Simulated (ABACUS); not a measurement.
# SrGaSnH (P3m1) in ABACUS: equation of state, part 2 of 2

ABACUS 3.10.1.

## (3) Equation of state, PBE, 21.68 Å³/atom (volume scaled by 0.96)

Contents of INPUT:

```
INPUT_PARAMETERS
suffix              SrGaSnH
calculation         scf
basis_type          pw
pseudo_dir          ./
symmetry            1
dft_functional      pbe
ecutwfc             81
pseudo_rcut         10
nspin               1
nbands              23
ks_solver           dav
smearing_method     fd
smearing_sigma      0.00367493
scf_thr             1e-08
scf_nmax            100
mixing_type         broyden
mixing_beta         0.7
cal_force           1
cal_stress          1
kpar                4
```

Contents of STRU:

```
ATOMIC_SPECIES
Sn 118.7100 Sn.upf
Sr 87.6200 Sr.upf
Ga 69.7230 Ga.upf
H 1.0080 H.upf

LATTICE_CONSTANT
1.8897261246

LATTICE_VECTORS
4.4223128432 0.0000000000 0.0000000000
-2.2111564216 3.8298352657 0.0000000000
0.0000000000 0.0000000000 5.1210400481

ATOMIC_POSITIONS
Direct

Sn
0.0
1
0.3333333333 0.6666666667 0.4521000000 1 1 1

Sr
0.0
1
0.0000000000 0.0000000000 0.0000000000 1 1 1

Ga
0.0
1
0.6666666667 0.3333333333 0.6006000000 1 1 1

H
0.0
1
0.6666666667 0.3333333333 0.9366000000 1 1 1
```

Contents of KPT:

```
K_POINTS
0
Gamma
7 7 5 0 0 0
```

Potentials or basis: PseudoDojo NC SR 0.4.1 PBE standard, plane waves.

Started as:

```sh
OMP_NUM_THREADS=1 mpirun -np 4 abacus > log
```

running log:

```text
ABACUS v3.10.1

               Atomic-orbital Based Ab-initio Computation at UStc

 ------------------------------------------------------------------------------------

 READING GENERAL INFORMATION
                           global_out_dir = OUT.SrGaSnH/
                           global_in_card = INPUT
                               pseudo_dir = ./
                              orbital_dir =
                                    DSIZE = 4
                                    GSIZE = 1

 READING UNITCELL INFORMATION
                                    ntype = 4
                  lattice constant (Bohr) = 1.88973
              lattice constant (Angstrom) = 1

 READING ATOM TYPE 1
                               atom label = Sn
                      L=0, number of zeta = 1
                      L=1, number of zeta = 1
                      L=2, number of zeta = 1
             number of atom for this type = 1

 READING ATOM TYPE 2
                               atom label = Sr
                      L=0, number of zeta = 1
                      L=1, number of zeta = 1
                      L=2, number of zeta = 1
             number of atom for this type = 1

 READING ATOM TYPE 3
                               atom label = Ga
                      L=0, number of zeta = 1
                      L=1, number of zeta = 1
                      L=2, number of zeta = 1
             number of atom for this type = 1

 READING ATOM TYPE 4
                               atom label = H
                      L=0, number of zeta = 1
                      L=1, number of zeta = 1
                      L=2, number of zeta = 1
             number of atom for this type = 1

                        TOTAL ATOM NUMBER = 4
DIRECT COORDINATES
    atom                   x                   y                   z     mag                  vx                  vy                  vz
taud_Sn1            0.3333333333        0.6666666667        0.4521000000  0.0000        0.0000000000        0.0000000000        0.0000000000
taud_Sr1            0.0000000000        0.0000000000        0.0000000000  0.0000        0.0000000000        0.0000000000        0.0000000000
taud_Ga1            0.6666666667        0.3333333333        0.6006000000  0.0000        0.0000000000        0.0000000000        0.0000000000
taud_H1            0.6666666667        0.3333333333        0.9366000000  0.0000        0.0000000000        0.0000000000        0.0000000000

                          Volume (Bohr^3) = 585.308
                             Volume (A^3) = 86.7336

 Lattice vectors: (Cartesian coordinate: in unit of a_0)
             +4.42231                  +0                  +0
             -2.21116            +3.82984                  +0
                   +0                  +0            +5.12104
 Reciprocal vectors: (Cartesian coordinate: in unit of 2 pi/a_0)
            +0.226126           +0.130554                  -0
                   -0           +0.261108                  -0
                   +0                  -0           +0.195273
 The esolver type has been set to : ksdft_pw

                PAO radial cut off (Bohr) = 10

 Read in pseudopotential file is Sn.upf
                     pseudopotential type = NC
          exchange-correlation functional = PBE
                 nonlocal core correction = 1
                        valence electrons = 14
                                     lmax = 2
                           number of zeta = 3
                     number of projectors = 6
                           L of projector = 0
                           L of projector = 0
                           L of projector = 1
                           L of projector = 1
                           L of projector = 2
                           L of projector = 2
                PAO radial cut off (Bohr) = 10

 Read in pseudopotential file is Sr.upf
                     pseudopotential type = NC
          exchange-correlation functional = PBE
                 nonlocal core correction = 1
                        valence electrons = 10
                                     lmax = 2
                           number of zeta = 3
                     number of projectors = 6
                           L of projector = 0
                           L of projector = 0
                           L of projector = 1
[... 196 lines left out ...]
                         number of sticks = 439

 PARALLEL PW FOR WAVE FUNCTIONS
     PROC   COLUMNS(POT)             PW
        1            439           8879
 --------------- sum -------------------
        1            439           8879

 SETUP NONLOCAL PSEUDOPOTENTIALS IN PLANE WAVE BASIS
 Sn non-local projectors:
 projector 1 L=0
 projector 2 L=0
 projector 3 L=1
 projector 4 L=1
 projector 5 L=2
 projector 6 L=2
 Sr non-local projectors:
 projector 1 L=0
 projector 2 L=0
 projector 3 L=1
 projector 4 L=1
 projector 5 L=2
 projector 6 L=2
 Ga non-local projectors:
 projector 1 L=0
 projector 2 L=0
 projector 3 L=1
 projector 4 L=1
 projector 5 L=2
 projector 6 L=2
 H non-local projectors:
 projector 1 L=0
 projector 2 L=0
 projector 3 L=1
      TOTAL NUMBER OF NONLOCAL PROJECTORS = 59

 Init Non-Local PseudoPotential table :
 Init Non-Local-Pseudopotential done.

                                     npwx = 7210

 Make real space PAO into reciprocal space.
       max mesh points in Pseudopotential = 1001
     dq(describe PAO in reciprocal space) = 0.01
                                    max q = 1084

 number of pseudo atomic orbitals for Sn is 3
WARNING: norm of atomic wavefunction # 2 of atomic type Sn is 0.999999, renormalized
WARNING: norm of atomic wavefunction # 3 of atomic type Sn is 0.999616, renormalized

 number of pseudo atomic orbitals for Sr is 3
WARNING: norm of atomic wavefunction # 3 of atomic type Sr is 0.997913, renormalized
[... 5 lines left out ...]
 number of pseudo atomic orbitals for H is 1
WARNING: norm of atomic wavefunction # 1 of atomic type H is 0.999995, renormalized

 -------------------------------------------
 SELF-CONSISTENT
 -------------------------------------------
                                 init_chg = atomic

 PW ALGORITHM --------------- ION=   1  ELEC=   1--------------------------------

 Notice: Threshold on eigenvalues was too large.
 hsover_error=0.38 > DRHO=0.0948452
 Origin diag ethr = 0.01
 New diag ethr = 0.000249593

 Density error is 0.0945833476841
                          Error Threshold = 0.000249592744701
----------------------------------------------------------
     Energy           Rydberg                 eV
----------------------------------------------------------
 E_KohnSham     -380.3121135391      -5174.4117625550
 E_Harris       -381.4149932949      -5189.4172114430
 E_Fermi        0.6896180149         9.3827344464
----------------------------------------------------------
[... 75 lines left out ...]
 Density error is 8.66966816145e-10
                          Error Threshold = 3.51643449865e-11
----------------------------------------------------------
     Energy           Rydberg                 eV
----------------------------------------------------------
 E_KohnSham     -380.3258662205      -5174.5988773850
 E_KS(sigma->0) -380.3258620806      -5174.5988210586
 E_Harris       -380.3258206006      -5174.5982566945
 E_band         -16.9386447483       -230.4620849745
 E_one_elec     -160.1781451600      -2179.3354692467
 E_Hartree      104.3788960477       1420.1477371984
 E_xc           -103.5001623578      -1408.1919519911
 E_Ewald        -221.0264464706      -3007.2190806928
 E_entropy(-TS) -0.0000082798        -0.0001126529
 E_descf        0.0000000000         0.0000000000
 E_exx          0.0000000000         0.0000000000
 E_Fermi        0.6957347652         9.4659571035
----------------------------------------------------------

 charge density convergence is achieved
 final etot is -5174.5988774 eV
 EFERMI = 9.4659571035 eV

 STATE ENERGY(eV) AND OCCUPATIONS    NSPIN == 1
 1/8 kpoint (Cartesian) = 0.0000 0.0000 0.0000 (7161 pws)
       1       -26.5312     0.00816327
       2       -11.8669     0.00816327
       3       -11.8669     0.00816327
       4       -11.7843     0.00816327
       5       -11.7843     0.00816327
       6       -11.7708     0.00816327
[... 140 lines left out ...]
      22        11.7991    5.31987e-22
      23        12.8099    8.83539e-31

[... levels at 2 further k points ...]

------------------------------------------------------------------------------------------
 TOTAL-FORCE (eV/Angstrom)
------------------------------------------------------------------------------------------
                       Sn1         0.0000000000         0.0000000000        -0.0536576543
                       Sr1         0.0000000000         0.0000000000         0.0062754733
                       Ga1         0.0000000000         0.0000000000        -0.0734493293
                        H1         0.0000000000         0.0000000000         0.1208315104
------------------------------------------------------------------------------------------

----------------------------------------------------------------
 TOTAL-STRESS (KBAR)
----------------------------------------------------------------
        23.0241137429        -0.0000000000        -0.0000000000
        -0.0000000000        23.0241137428         0.0000000000
         0.0000000000        -0.0000000000        14.0945919908
----------------------------------------------------------------
 TOTAL-PRESSURE: 20.047606 KBAR

 --------------------------------------------
 !FINAL_ETOT_IS -5174.5988773850185680 eV
 --------------------------------------------
```

Hardware: 4 MPI ranks of Intel Xeon Platinum 8259CL at 2.50GHz (Skylake/Cascade Lake), shared host.

What came out:

```
Free energy            : -5174.5989 eV
Pressure               : 2.0 GPa
Largest force          : 0.121 eV/Å
Band gap on the k mesh : 0.57 eV, indirect (least direct gap 0.88 eV)
```

Caveat: spin-orbit coupling is left out, which moves the levels of the heavy elements; an odd mesh through Γ misses points on the zone boundary, where band edges often lie.

## (4) Equation of state, PBE, 22.14 Å³/atom (volume scaled by 0.98)

INPUT is that of step 3.

Changes to STRU since step 3:

```diff
@@ -10,5 +10,5 @@
 LATTICE_VECTORS
-4.4223128432 0.0000000000 0.0000000000
--2.2111564216 3.8298352657 0.0000000000
-0.0000000000 0.0000000000 5.1210400481
+4.4528125163 0.0000000000 0.0000000000
+-2.2264062581 3.8562487574 0.0000000000
+0.0000000000 0.0000000000 5.1563586818
```

KPT is that of step 3.

Started as:

```sh
OMP_NUM_THREADS=1 mpirun -np 4 abacus > log
```

Hardware: 4 MPI ranks of Intel Xeon Platinum 8259CL at 2.50GHz (Skylake/Cascade Lake), shared host.

It converged, with:

```yaml
Free_energy: -5174.6157 eV
Pressure: 1.0 GPa
Largest_force: 0.068 eV/Å
Band_gap_on_the_k_mesh: 0.54 eV, indirect (least direct gap 0.77 eV)
```

Caveat: spin-orbit coupling is left out, which moves the levels of the heavy elements; an odd mesh through Γ misses points on the zone boundary, where band edges often lie.

## (5) Equation of state, PBE, 22.59 Å³/atom

INPUT is that of step 4.

Changes to STRU since step 4:

```diff
@@ -10,5 +10,5 @@
 LATTICE_VECTORS
-4.4528125163 0.0000000000 0.0000000000
--2.2264062581 3.8562487574 0.0000000000
-0.0000000000 0.0000000000 5.1563586818
+4.4829000000 0.0000000000 0.0000000000
+-2.2414500000 3.8823052826 0.0000000000
+0.0000000000 0.0000000000 5.1912000000
```

KPT is that of step 4.

Started as:

```sh
OMP_NUM_THREADS=1 mpirun -np 4 abacus > log
```

On 4 MPI ranks of Intel Xeon Platinum 8259CL at 2.50GHz (Skylake/Cascade Lake), shared host.

It converged, with:

```
Free energy            : -5174.6213 eV
Pressure               : 0.0 GPa
Largest force          : 0.019 eV/Å
Band gap on the k mesh : 0.51 eV, indirect (least direct gap 0.67 eV)
```

Caveat: spin-orbit coupling is left out, which moves the levels of the heavy elements; an odd mesh through Γ misses points on the zone boundary, where band edges often lie.

## (6) Equation of state, PBE, 23.04 Å³/atom (volume scaled by 1.02)

INPUT is that of step 5.

Changes to STRU since step 5:

```diff
@@ -10,5 +10,5 @@
 LATTICE_VECTORS
-4.4829000000 0.0000000000 0.0000000000
--2.2414500000 3.8823052826 0.0000000000
-0.0000000000 0.0000000000 5.1912000000
+4.5125889447 0.0000000000 0.0000000000
+-2.2562944723 3.9080166629 0.0000000000
+0.0000000000 0.0000000000 5.2255798099
```

KPT is that of step 5.

Potentials or basis: PseudoDojo NC SR 0.4.1 PBE standard, plane waves.

Started as:

```sh
OMP_NUM_THREADS=1 mpirun -np 4 abacus > log
```

Hardware: 4 MPI ranks of Intel Xeon Platinum 8259CL at 2.50GHz (Skylake/Cascade Lake), shared host.

It converged, with:

* Free energy: -5174.6170 eV
* Pressure: -0.8 GPa
* Largest force: 0.034 eV/Å
* Band gap on the k mesh: 0.48 eV, indirect (least direct gap 0.58 eV)

Caveat: spin-orbit coupling is left out, which moves the levels of the heavy elements; an odd mesh through Γ misses points on the zone boundary, where band edges often lie.

## (7) Equation of state, PBE, 23.49 Å³/atom (volume scaled by 1.04)

INPUT is that of step 6.

Changes to STRU since step 6:

```diff
@@ -10,5 +10,5 @@
 LATTICE_VECTORS
-4.5125889447 0.0000000000 0.0000000000
--2.2562944723 3.9080166629 0.0000000000
-0.0000000000 0.0000000000 5.2255798099
+4.5418922914 0.0000000000 0.0000000000
+-2.2709461457 3.9333941056 0.0000000000
+0.0000000000 0.0000000000 5.2595130971
```

KPT is that of step 6.

Started as:

```sh
OMP_NUM_THREADS=1 mpirun -np 4 abacus > log
```

4 MPI ranks of Intel Xeon Platinum 8259CL at 2.50GHz (Skylake/Cascade Lake), shared host.

Results (log left out):

- Free energy: -5174.6038 eV
- Pressure: -1.5 GPa
- Largest force: 0.067 eV/Å
- Band gap on the k mesh: 0.46 eV, indirect (least direct gap 0.49 eV)

Caveat: spin-orbit coupling is left out, which moves the levels of the heavy elements; an odd mesh through Γ misses points on the zone boundary, where band edges often lie.

## (8) Equation of state, PBE, 23.94 Å³/atom (volume scaled by 1.06)

INPUT is that of step 7.

Changes to STRU since step 7:

```diff
@@ -10,5 +10,5 @@
 LATTICE_VECTORS
-4.5418922914 0.0000000000 0.0000000000
--2.2709461457 3.9333941056 0.0000000000
-0.0000000000 0.0000000000 5.2595130971
+4.5708223216 0.0000000000 0.0000000000
+-2.2854111608 3.9584482467 0.0000000000
+0.0000000000 0.0000000000 5.2930140838
```

KPT is that of step 7.

Started as:

```sh
OMP_NUM_THREADS=1 mpirun -np 4 abacus > log
```

Hardware: 4 MPI ranks of Intel Xeon Platinum 8259CL at 2.50GHz (Skylake/Cascade Lake), shared host.

It converged, with:

```yaml
Free_energy: -5174.5827 eV
Pressure: -2.2 GPa
Largest_force: 0.105 eV/Å
Band_gap_on_the_k_mesh: 0.41 eV, direct
```

Caveat: spin-orbit coupling is left out, which moves the levels of the heavy elements; an odd mesh through Γ misses points on the zone boundary, where band edges often lie.

## (9) Equation of state, PBE

Potentials or basis: PseudoDojo NC SR 0.4.1 PBE standard, plane waves.

This step only gathers the single runs of the series.

Results:

| Quantity | Value |
| --- | --- |
| Equilibrium volume | 22.61 Å³/atom |
| Bulk modulus at fixed shape and positions | 44 GPa |
| Pressure derivative of the bulk modulus | 4.5 |

Energy against volume, from the lowest point:
| volume (Å³/atom) | energy (meV/atom) |
| --- | --- |
| 21.232 | 12.91 |
| 21.683 | 5.61 |
| 22.135 | 1.42 |
| 22.587 | 0.00 |
| 23.039 | 1.07 |
| 23.490 | 4.37 |
| 23.942 | 9.66 |

Caveat: the cell was scaled at fixed shape and fractional positions, which overstates the stiffness of a crystal with free parameters, most of all of layers and chains.
